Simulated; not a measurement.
# Co2P: one candidate structure, part 3 of 3

Aim: relax Co2P from this start, structure reported for this formula (Pnma, No. 62), and see where it ends.

DFT PBE, scalar-relativistic, plane waves, PAW. The steps go on from the part before.

## (4) The relaxation

File input.yaml:

```yaml
crystal:
  lattice:
    - [5.5263578204, 0.0, 0.0]
    - [0.0, 3.5055288338, 0.0]
    - [0.0, 0.0, 6.5815939166]
  atoms:
    - { symbol: Co, position: [0.1439385615, 0.75, 0.0655579384], spin: 0.24 }
    - { symbol: Co, position: [0.8560614385, 0.25, 0.9344420616], spin: 0.24 }
    - { symbol: Co, position: [0.3560614385, 0.25, 0.5655579384], spin: 0.24 }
    - { symbol: Co, position: [0.6439385615, 0.75, 0.4344420616], spin: 0.24 }
    - { symbol: Co, position: [0.5322265423, 0.75, 0.8326234508], spin: 0.24 }
    - { symbol: Co, position: [0.4677734577, 0.25, 0.1673765492], spin: 0.24 }
    - { symbol: Co, position: [0.9677734577, 0.25, 0.3326234508], spin: 0.24 }
    - { symbol: Co, position: [0.0322265423, 0.75, 0.6673765492], spin: 0.24 }
    - { symbol: P, position: [0.7512864943, 0.75, 0.120997619] }
    - { symbol: P, position: [0.2487135057, 0.25, 0.879002381] }
    - { symbol: P, position: [0.7487135057, 0.25, 0.620997619] }
    - { symbol: P, position: [0.2512864943, 0.75, 0.379002381] }
basis:
  ecutwfc: 420
kpoints:
  mp_grid: { grid: [8, 10, 6] }
hamiltonian:
  xc: pbe
scf:
  occupations: { method: gaussian, width: 0.1 }
output:
  forces: true
  stress: true
  eigenvalues: true
  populations: true
magnetization:
  spin_polarized: true
relax:
  adjacent_minimum: "off"
  f_tol: 0.01
  max_steps: 80
  cell: { stress_tol: 0.05 }
```

Started as:

```bash
dft run input.yaml --threads 4 --pin off --max-ram 8192MiB --backend cpu --events-out ev --progress --plain --runs-dir out
```

Log:

```text
Warning: RAYON_NUM_THREADS=4 ignored (pool sized by the plan → 4); use --threads N
Engine: dft, aarch64-unknown-linux-gnu
Pseudopotentials: kind: paw
Pseudopotential: Co, paw, valence charge 17, recommended cutoff 420 eV (normal), Co.paw
Pseudopotential: P, paw, valence charge 5, recommended cutoff 420 eV (normal), P.paw
Functional definition: PBE
  parameter kappa = 0.804
  parameter beta = 0.06672455060314922
  exchange = pbe_x(kappa = kappa, mu = beta*pi^2/3)
  correlation = pbe_c(beta = beta)
Crystal: 12 atoms, lattice volume = 127.504 Å³
Basis set: ecut = 420 eV, 2505 PW (Γ), exchange–correlation on 80×48×90 points (8 copies of the dense FFT grid, shifted against one another)
Bands: 95, of which v1, the nominal top of the filled ones, is band 78 counted from 1 (77 counted from 0)
Symmetry: 8 space group operations
Space group: Pnma (ITA 62), of the structure as read, at distance tolerance 5.0e-5 Å
Magnetic group: BNS 62.441 (UNI 539), of the structure as read, at distance tolerance 5.0e-5 Å
k-points: 120 of 480
Non-local potential: Co, projectors of the file, l = 0: 3, l = 1: 2, l = 2: 3, l = 3: 1
Non-local potential: P, projectors of the file, l = 0: 2, l = 1: 2, l = 2: 2
PAW form: soft (Blöchl's): semilocal exchange-correlation on the pseudo side does not see the compensation charge
PAW one-centre angular grid: Co, 590 points (default); XC on 64 Gauss nodes
PAW one-centre angular grid: P, 110 points (default); XC on 64 Gauss nodes
Initial density: superposition of atomic densities (chi_scale 0.1, normalization cell)
Starting moments: Σ|m| = 1.92 μB on 8 of 12 sites
Initial wavefunctions: pseudopotential atomic-orbital guess
Functional: x = pbe(κ = 0.804, μ = 0.2195149727645171), c = pbe(β = 0.06672455060314922)
SCF iter   1: F=—  HF=-44024.626908 eV  |F-HF|=—  |Δ(HF+E_count)|=         —  Δρ=4.65e-2 (↑3.85e-2 ↓4.65e-2)  dr2=4.88e0  dr2_m=5.24e-2  M=1.916 μB ∫|m|=2.067 μB  β_m=0.30  ethr=3.10e-3  ⟨swp⟩=5.7  Hψ=81233  notcnv=0  defer=17
Mixer restart at iter 1: flushing history
preconditioner: auto → Kerker (q_TF=auto, 2.822 Å⁻¹)  [metal: Δε(μ)=0.001 eV  Ē_g=6.722 eV  σ=0.100 eV  W_gap=0.00  n_scr=42 (ndim 8)  ℏωp=31.5 eV  f_vac=0.000  D(μ)=16.17/eV (n_scr^D=230)]
spin=Collinear: Kerker preconditioning applied to the charge; magnetization (m = ρ↑ − ρ↓) channel mixes plain (no charge-response kernel on spin).
SCF iter   2: F=—  HF=-44025.707845 eV  |F-HF|=—  |Δ(HF+E_count)|=    1.08e0  Δρ=1.65e-2 (↑1.59e-2 ↓1.65e-2)  dr2=7.68e-1  dr2_m=3.34e-2  M=1.921 μB ∫|m|=2.106 μB  β_m=0.32  ethr=3.10e-3  ⟨swp⟩=2.6  Hψ=35247  notcnv=0  defer=1665
SCF iter   3: F=—  HF=-44030.667722 eV  |F-HF|=—  |Δ(HF+E_count)|=    4.96e0  Δρ=1.60e-2 (↑1.60e-2 ↓1.37e-2)  dr2=8.94e-1  dr2_m=1.75e-2  M=1.899 μB ∫|m|=2.113 μB  β_m=0.55  ethr=4.92e-4  ⟨swp⟩=2.6  Hψ=30883  notcnv=0  defer=1665
SCF iter   4: F=—  HF=-44037.035662 eV  |F-HF|=—  |Δ(HF+E_count)|=    6.37e0  Δρ=1.50e-2 (↑1.47e-2 ↓1.50e-2)  dr2=1.12e0  dr2_m=2.32e-3  M=1.825 μB ∫|m|=2.093 μB  β_m=0.72  ethr=4.92e-4  ⟨swp⟩=2.0  Hψ=35954  notcnv=0  defer=1665
SCF iter   5: F=—  HF=-44038.232575 eV  |F-HF|=—  |Δ(HF+E_count)|=    1.20e0  Δρ=1.25e-2 (↑1.25e-2 ↓1.17e-2)  dr2=4.61e-1  dr2_m=1.00e-3  M=1.741 μB ∫|m|=2.034 μB  β_m=0.57  ethr=4.92e-4  ⟨swp⟩=2.1  Hψ=39240  notcnv=0  defer=1724
SCF iter   6: F=—  HF=-44038.176643 eV  |F-HF|=—  |Δ(HF+E_count)|=   5.59e-2  Δρ=6.12e-3 (↑6.12e-3 ↓4.51e-3)  dr2=5.74e-2  dr2_m=9.53e-4  M=1.710 μB ∫|m|=2.004 μB  β_m=0.78  ethr=2.96e-4  ⟨swp⟩=2.0  Hψ=33274  notcnv=0  defer=1724
SCF iter   7: F=—  HF=-44038.205394 eV  |F-HF|=—  |Δ(HF+E_count)|=         —  Δρ=2.19e-3 (↑2.19e-3 ↓1.55e-3)  dr2=1.37e-3  dr2_m=3.81e-3  M=1.614 μB ∫|m|=1.893 μB  β_m=0.78  ethr=3.68e-5  ⟨swp⟩=2.0  Hψ=47462  notcnv=0  defer=1737
Mixer restart at iter 7: flushing history
SCF iter   8: F=—  HF=-44038.207591 eV  |F-HF|=—  |Δ(HF+E_count)|=   2.20e-3  Δρ=1.57e-3 (↑1.04e-3 ↓1.57e-3)  dr2=1.23e-3  dr2_m=1.41e-3  M=1.580 μB ∫|m|=1.847 μB  β_m=0.89  ethr=8.81e-7  ⟨swp⟩=2.0  Hψ=41748  notcnv=0  defer=1737
SCF iter   9: F=—  HF=-44038.208043 eV  |F-HF|=—  |Δ(HF+E_count)|=   4.52e-4  Δρ=1.65e-3 (↑1.65e-3 ↓1.19e-3)  dr2=4.80e-3  dr2_m=5.95e-4  M=1.552 μB ∫|m|=1.810 μB  β_m=0.82  ethr=7.86e-7  ⟨swp⟩=2.0  Hψ=41825  notcnv=0  defer=1737
SCF iter  10: F=—  HF=-44038.207417 eV  |F-HF|=—  |Δ(HF+E_count)|=   6.27e-4  Δρ=3.48e-4 (↑3.48e-4 ↓2.41e-4)  dr2=3.28e-4  dr2_m=1.58e-5  M=1.519 μB ∫|m|=1.765 μB  β_m=0.87  ethr=7.86e-7  ⟨swp⟩=2.0  Hψ=41807  notcnv=0  defer=1737
SCF iter  11: F=—  HF=-44038.207474 eV  |F-HF|=—  |Δ(HF+E_count)|=   5.74e-5  Δρ=4.68e-4 (↑1.42e-4 ↓4.68e-4)  dr2=2.22e-4  dr2_m=5.01e-5  M=1.505 μB ∫|m|=1.749 μB  β_m=0.69  ethr=2.10e-7  ⟨swp⟩=2.0  Hψ=30733  notcnv=0  defer=1737
SCF iter  12: F=—  HF=-44038.207461 eV  |F-HF|=—  |Δ(HF+E_count)|=   1.35e-5  Δρ=1.56e-4 (↑4.98e-5 ↓1.56e-4)  dr2=2.86e-5  dr2_m=5.48e-6  M=1.500 μB ∫|m|=1.741 μB  β_m=0.84  ethr=1.42e-7  ⟨swp⟩=2.0  Hψ=30271  notcnv=0  defer=1737
SCF iter  13: F=—  HF=-44038.207472 eV  |F-HF|=—  |Δ(HF+E_count)|=   1.11e-5  Δρ=1.51e-4 (↑5.89e-5 ↓1.51e-4)  dr2=2.20e-5  dr2_m=8.27e-6  M=1.498 μB ∫|m|=1.739 μB  β_m=0.92  ethr=1.83e-8  ⟨swp⟩=2.0  Hψ=31032  notcnv=0  defer=1737
SCF iter  14: F=—  HF=-44038.207470 eV  |F-HF|=—  |Δ(HF+E_count)|=   1.46e-6  Δρ=2.80e-5 (↑1.76e-5 ↓2.80e-5)  dr2=5.64e-7  dr2_m=4.04e-7  M=1.490 μB ∫|m|=1.729 μB  β_m=0.96  ethr=1.41e-8  ⟨swp⟩=2.1  Hψ=30923  notcnv=0  defer=1737
SCF iter  15: F=—  HF=-44038.207471 eV  |F-HF|=—  |Δ(HF+E_count)|=   5.78e-7  Δρ=1.66e-5 (↑1.66e-5 ↓3.86e-6)  dr2=3.03e-7  dr2_m=5.27e-8  M=1.492 μB ∫|m|=1.731 μB  β_m=0.98  ethr=3.62e-10  ⟨swp⟩=2.3  Hψ=41370  notcnv=0  defer=1737
SCF iter  16: F=—  HF=-44038.207471 eV  |F-HF|=—  |Δ(HF+E_count)|=   3.16e-9  Δρ=7.60e-6 (↑3.49e-6 ↓7.60e-6)  dr2=1.14e-7  dr2_m=6.87e-9  M=1.491 μB ∫|m|=1.731 μB  β_m=0.99  ethr=1.94e-10  ⟨swp⟩=2.0  Hψ=31460  notcnv=0  defer=1737
SCF iter  17: F=—  HF=-44038.207471 eV  |F-HF|=—  |Δ(HF+E_count)|=   1.10e-8  Δρ=4.66e-6 (↑2.55e-6 ↓4.66e-6)  dr2=4.49e-8  dr2_m=2.95e-9  M=1.491 μB ∫|m|=1.731 μB  β_m=1.00  ethr=7.32e-11  ⟨swp⟩=1.5  Hψ=24459  notcnv=0  defer=1737
SCF iter  18: F=—  HF=-44038.207471 eV  |F-HF|=—  |Δ(HF+E_count)|=  4.07e-10  Δρ=1.31e-6 (↑1.31e-6 ↓7.12e-7)  dr2=3.25e-9  dr2_m=1.14e-10  M=1.491 μB ∫|m|=1.731 μB  β_m=1.00  ethr=2.88e-11  ⟨swp⟩=2.0  Hψ=30541  notcnv=0  defer=1737
SCF iter  19: F=-44038.207471 eV  HF=-44038.207471 eV  |F-HF|=1.55e-9  |Δ(HF+E_count)|=  2.91e-11  Δρ=7.30e-7 (↑6.92e-7 ↓7.30e-7)  dr2=1.84e-9  dr2_m=8.14e-12  M=1.492 μB ∫|m|=1.731 μB  ethr=2.08e-12  ⟨swp⟩=7.0  Hψ=79572  notcnv=0
SCF 1 converged in 19 iterations: F = -44038.207471 eV  dr2 = 1.84e-9
relax step   1: F+E_penalty+E_count = -44038.20747091 eV  Δ(F+E_penalty+E_count) = +0.000e0 eV  max|allowed force component| = 6.017e-3 eV/Å  Δτ_max = 0.0000 Å  P = -0.067 GPa  Ω = 127.504 Å³  (19 SCF iters, dr2 threshold 1.00e-7 eV, accepted)
[... 17 lines left out ...]
relax step   2: F+E_penalty+E_count = -44038.20757085 eV  Δ(F+E_penalty+E_count) = -9.994e-5 eV  max|allowed force component| = 4.970e-3 eV/Å  Δτ_max = 0.0004 Å  P = -0.033 GPa  Ω = 127.479 Å³  energy of the carried Pulay correction = +1.859e-5 eV  (9 SCF iters, dr2 threshold 1.28e-7 eV, accepted)
[... 16 lines left out ...]
relax step   3: F+E_penalty+E_count = -44038.20766936 eV  Δ(F+E_penalty+E_count) = -9.851e-5 eV  max|allowed force component| = 3.282e-3 eV/Å  Δτ_max = 0.0011 Å  P = -0.003 GPa  Ω = 127.448 Å³  energy of the carried Pulay correction = +4.093e-5 eV  (9 SCF iters, dr2 threshold 4.68e-8 eV, accepted)
[... 13 lines left out ...]
relax step   4: F+E_penalty+E_count = -44038.20763520 eV  Δ(F+E_penalty+E_count) = +3.416e-5 eV  max|allowed force component| = 3.284e-3 eV/Å  Δτ_max = 0.0000 Å  P = -0.003 GPa  Ω = 127.448 Å³  stress off target by 7.48e-3 GPa  SCF on the basis re-selected at this cell (its energy is not comparable with the rows above)  (8 SCF iters)
basis re-selected at this cell: Δ(F+E_penalty+E_count) = +3.416e-5 eV, ΔP = -0.000 GPa vs the last step (what re-selecting the basis moved, of the pressure what is left beyond the Pulay correction that the steps carried, after the strain that the cell walked since its last selection, with what the two solves' SCF thresholds leave and, on support functions, any second-order correction that the steps lacked; it is no measure of the basis error at this ecutwfc). This SCF's stress stands 7.48e-3 GPa from its target on what of the cell is left free (relax.cell.stress_tol is 5.00e-2 GPa) and its largest allowed force component is 3.28e-3 eV/Å (relax.f_tol is 1.00e-2 eV/Å): within both
SCF converged after 8 iterations
Magnetization: 1.4613 μB (78.7307 up, 77.2693 down)
Absolute magnetization: 1.6963 μB (∫|ρ↑−ρ↓|, with the PAW one-centre terms)
Spin contamination: 0.0112 ħ² per cell (⟨S²⟩ above its minimum at these occupations)
Per-site moments (μB) at R_I (Å): [(0.1540954767165469, 0.8855581243793056), (0.1540954767165469, 0.885558124379305), (0.15409547671654672, 0.8855581243793058), (0.15409547671654675, 0.8855581243793053), (0.23327804622433682, 0.928411222949803), (0.2332780462243371, 0.9284112229498026), (0.2332780462243368, 0.9284112229498034), (0.2332780462243368, 0.9284112229498036), (-0.007463418464648563, 0.8855581243793053), (-0.007463418464648662, 0.8855581243793058), (-0.007463418464648527, 0.885558124379305), (-0.007463418464648624, 0.8855581243793056)]
Free energy (F): -44038.207635 eV
Harris-Foulkes:  -44038.207635 eV  (|F-HF|=4.37e-11)
Internal energy: -44038.143533 eV  (E = F + TS)
E sigma→0 (E₀):  -44038.175584 eV
Entropy (-TS):   -0.064102 eV (-5.342 meV/atom)
Fermi energy:    18.147621 eV
--- Per-component energies (eV) ---
  E_band       = -1806.343182
  E_kinetic    = 3954.722236
  E_local      = -25500.434102  (includes V_loc(G=0)·N_el)
  E_nonlocal   = 3792.259632
  E_hartree    = 10913.336611
  E_xc         = -1531.918749
  E_vxc        = -1903.934910  (∫ρ·V_xc dr)
  E_paw        = -14418.468310  (= ΣΔE_a)
  E_vpaw       = -3975.630377  (= ΣTr[D̂ρ^β])
  E_aug_tail   = 0.000627  (compensation charges beyond the density's cutoff)
  E_ewald      = -21247.641478
  E_smearing   = -0.064102  (= −TS)
  E_closure    = -0.000000  (closes the sum)
  Σ components = -44038.207635   (vs F -44038.207635, Δ=0.00e0)
--- Forces (eV/Å), atoms counted from 1 ---
  atom   1  Co    -0.00212956     0.00000000     0.00160705
  atom   2  Co     0.00212956     0.00000000    -0.00160705
  atom   3  Co     0.00212956     0.00000000     0.00160705
  atom   4  Co    -0.00212956     0.00000000    -0.00160705
  atom   5  Co    -0.00328444     0.00000000    -0.00026142
  atom   6  Co     0.00328444     0.00000000     0.00026142
  atom   7  Co     0.00328444     0.00000000    -0.00026142
  atom   8  Co    -0.00328444     0.00000000     0.00026142
  atom   9  P     -0.00228168    -0.00000000    -0.00029982
  atom  10  P      0.00228168    -0.00000000     0.00029982
  atom  11  P      0.00228168    -0.00000000    -0.00029982
  atom  12  P     -0.00228168     0.00000000     0.00029982
  max |Σ_I F_I| component: 1.56e-17 eV/Å
--- Stress (GPa, compression-positive) ---
       -0.005918       0.000000       0.000000
        0.000000      -0.007479       0.000000
        0.000000       0.000000       0.004604
  P = ⅓ Tr σ = -0.0029 GPa (-0.029 kbar)
--- Band table (eV; the first three rows and the last of 240) ---
  k-point 0 ↑: bands = ["-76.8645", "-76.8636", "-76.8473", "-76.8472", "-76.6731", "-76.6723", "-76.6706", "-76.6692", "-40.2775", "-40.2703", "-40.2584", "-40.2583", "-40.1885", "-40.1802", "-40.1698", "-40.1568", "-40.1428", "-40.1411", "-40.1171", "-40.1104", "-40.0978", "-40.0766", "-40.0755", "-40.0582", "-39.9501", "-39.9436", "-39.9436", "-39.9379", "-39.9293", "-39.9250", "-39.9243", "-39.9237", "3.7766", "5.9495", "6.0651", "6.3701", "10.2886", "10.8496", "11.5667", "12.0021", "12.6343", "13.1660", "13.1934", "13.2873", "13.3778", "13.6776", "13.9146", "14.1595", "14.4966", "14.8854", "14.9965", "15.2559", "15.3659", "15.3710", "15.5229", "15.5667", "15.8456", "16.0211", "16.0295", "16.0687", "16.1861", "16.2232", "16.5314", "16.6376", "16.6943", "16.7147", "16.7337", "16.9948", "17.0676", "17.0676", "17.4416", "17.4593", "17.5689", "17.5971", "17.6137", "17.6405", "17.7709", "17.8349", "17.9714", "18.2926", "18.5325", "18.8281", "20.1992", "21.0985", "21.2304", "21.5955", "21.6767", "21.9011", "22.2777", "22.3695", "23.4109", "23.7634", "24.1735", "24.5666", "25.1455"]
[... 3 lines left out ...]
--- Relaxed structure (3 steps of the walk, 3 accepted, 1 SCFs on fresh bases) ---
  F+E_penalty+E_count = -44038.20763520 eV   max|allowed force component| = 3.284e-3 eV/Å   (the final SCF, on the basis selected at the relaxed cell)
  cell:  # Å, volume = 127.4483 Å³
    - [5.518677104324619, 0.0, 0.0]
    - [0.0, 3.507487021178449, 0.0]
    - [0.0, 0.0, 6.584198628704336]
  atoms:
    - { symbol: Co, position: [0.14409296266767402, 0.7500000000000001, 0.06560143775375678] }
    - { symbol: Co, position: [0.8559070373323259, 0.25, 0.9343985622462433] }
    - { symbol: Co, position: [0.35590703733232604, 0.25, 0.5656014377537568] }
    - { symbol: Co, position: [0.644092962667674, 0.7500000000000001, 0.4343985622462432] }
    - { symbol: Co, position: [0.5321186369880447, 0.7500000000000001, 0.8325267229401446] }
    - { symbol: Co, position: [0.4678813630119553, 0.25, 0.16747327705985543] }
    - { symbol: Co, position: [0.9678813630119553, 0.25, 0.33252672294014457] }
    - { symbol: Co, position: [0.032118636988044666, 0.7500000000000001, 0.6674732770598556] }
    - { symbol: P, position: [0.7510756776921862, 0.7500000000000001, 0.12091669410047444] }
    - { symbol: P, position: [0.248924322307814, 0.25, 0.8790833058995258] }
    - { symbol: P, position: [0.7489243223078139, 0.25, 0.6209166941004745] }
    - { symbol: P, position: [0.2510756776921861, 0.7500000000000001, 0.37908330589952566] }
--- Löwdin populations: 12 sites ---
  site symbol       q [e]    m [muB]
     0     Co     16.6969     0.1550
     1     Co     16.6969     0.1550
     2     Co     16.6969     0.1550
     3     Co     16.6969     0.1550
     4     Co     16.6329     0.2324
     5     Co     16.6329     0.2324
     6     Co     16.6329     0.2324
     7     Co     16.6329     0.2324
     8      P      5.1205    -0.0091
     9      P      5.1205    -0.0091
    10      P      5.1205    -0.0091
    11      P      5.1205    -0.0091
  spilling = 0.014093 (of n_electrons = 156.000000)
```

Run time: 5.7 min. Hardware: 4 threads of Arm Neoverse V1, shared host; peak memory 2.1 GiB.

Step by step:

| step | energy from step 1 (eV/cell) | largest force component (eV/Å) | pressure (GPa) | volume (Å³) |
| --- | --- | --- | --- | --- |
| 1 | 0.0000 | 0.0060 | -0.07 | 127.50 |
| 2 | -0.0001 | 0.0050 | -0.03 | 127.48 |
| 3 | -0.0002 | 0.0033 | 0.00 | 127.45 |
| 4 | -0.0002 | 0.0033 | 0.00 | 127.45 |

Step 1 is the start. Step 4 repeats the geometry before it on a plane-wave basis chosen anew for that cell, so its energy need not be comparable with the rows above.

|  | before | after | change |
| --- | --- | --- | --- |
| a (Å) | 5.526 | 5.519 | -0.1 % |
| b (Å) | 3.506 | 3.507 | +0.1 % |
| c (Å) | 6.582 | 6.584 | 0.0 % |
| volume (Å³/atom) | 10.63 | 10.62 | 0.0 % |
| shortest distance (Å) | 2.147 | 2.147 | 0.0 % |
| space group (0.01 Å) | Pnma | Pnma | same |

The run keeps the 8 symmetry operations of the start, so it could not have lowered the symmetry.

Per atom:

```tsv
atom	moment in the atom's sphere (μB)	Löwdin electrons
Co1	0.15	16.70
Co2	0.15	16.70
Co3	0.15	16.70
Co4	0.15	16.70
Co5	0.23	16.63
Co6	0.23	16.63
Co7	0.23	16.63
Co8	0.23	16.63
P9	-0.01	5.12
P10	-0.01	5.12
P11	-0.01	5.12
P12	-0.01	5.12
```

The Löwdin counts miss 2.20 of the 156 electrons, which the atomic orbitals do not span, so they are no charges.

## (5) Results

The summary covers parts 1 to 3. Changes of volume or cell count from the first structure of part 1.

Formation energies count from the elements, computed with the same settings in runs not shown here.

```
                          quantity                                                                      value
                              cell  a = 5.519 Å, b = 3.507 Å, c = 6.584 Å, α = 90.00°, β = 90.00°, γ = 90.00°
                       space group                                                              Pnma (No. 62)
                            volume                                                              10.62 Å³/atom
                   gap on the mesh                                                               none (metal)
formation energy from the elements                                                             -0.522 eV/atom
                    largest moment                                                                    0.23 μB
```

In words: The space group stayed Pnma, and from the first guess the volume went from 10.92 to 10.62 Å³/atom. With -0.52 eV/atom it lies under the elements, which doesn't yet make it stable against other compounds of them.
